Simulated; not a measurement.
## AlP: moving Al off its site

AlP, F-43m, a = 5.507 Å. The program: PBE, PAW, 420 eV, Γ-centred 6×6×6 mesh on 8 atoms, Gaussian smearing 0.05 eV; no spin polarisation.

```
CELL_PARAMETERS angstrom
5.50680 0.00000 0.00000
0.00000 -5.50680 0.00000
0.00000 0.00000 -5.50680
ATOMIC_POSITIONS crystal
Al 0.00000 0.00000 0.00000
Al 0.50000 0.50000 0.00000
Al 0.50000 0.00000 0.50000
Al 0.00000 0.50000 0.50000
P 0.75000 0.75000 0.75000
P 0.25000 0.25000 0.75000
P 0.25000 0.75000 0.25000
P 0.75000 0.25000 0.25000
```

Atom 1 (Al) moves by x along the unit vector (-0.707, 0.707, 0.000), with its periodic images; all else is held. y is the free energy of the cell over the start, F the force along the path summed over the moved atoms. Symmetry makes y even in x.

| x (Å) | y (meV) | F (eV/Å) |
| --- | --- | --- |
| -0.100 | 53.46 | 1.07 |
| -0.060 | 19.20 | 0.64 |
| -0.020 | 2.13 | 0.21 |
| 0.000 | 0.00 | 0.00 |
| 0.030 | 4.79 | -0.32 |
| 0.040 | 8.53 | -0.43 |
| 0.050 | ? | ? |
| 0.070 | 26.14 | -0.75 |
| 0.080 | 34.17 | -0.86 |
| 0.090 | 43.27 | -0.96 |

Fit y = c2 x² + c4 x⁴ to the energies of the other rows, give the force constant, and predict energy and force of the missing row.

Least squares on the rows shown. y = 5325.5 x² + 2048.3 x⁴. The force constant is 2 c2 = 10.7 eV/Å² (for all images moving together, not for a lone atom). The force −dy/dx at the missing row is -0.53 eV/Å (computed -0.53). At x = 0.050 the fit asked for gives 13.33 meV. The run gave 13.33 meV, the same to the digits shown.

Cost: 10 runs of about 3.4 core-minutes in all, on Arm Neoverse V2 (shared hosts).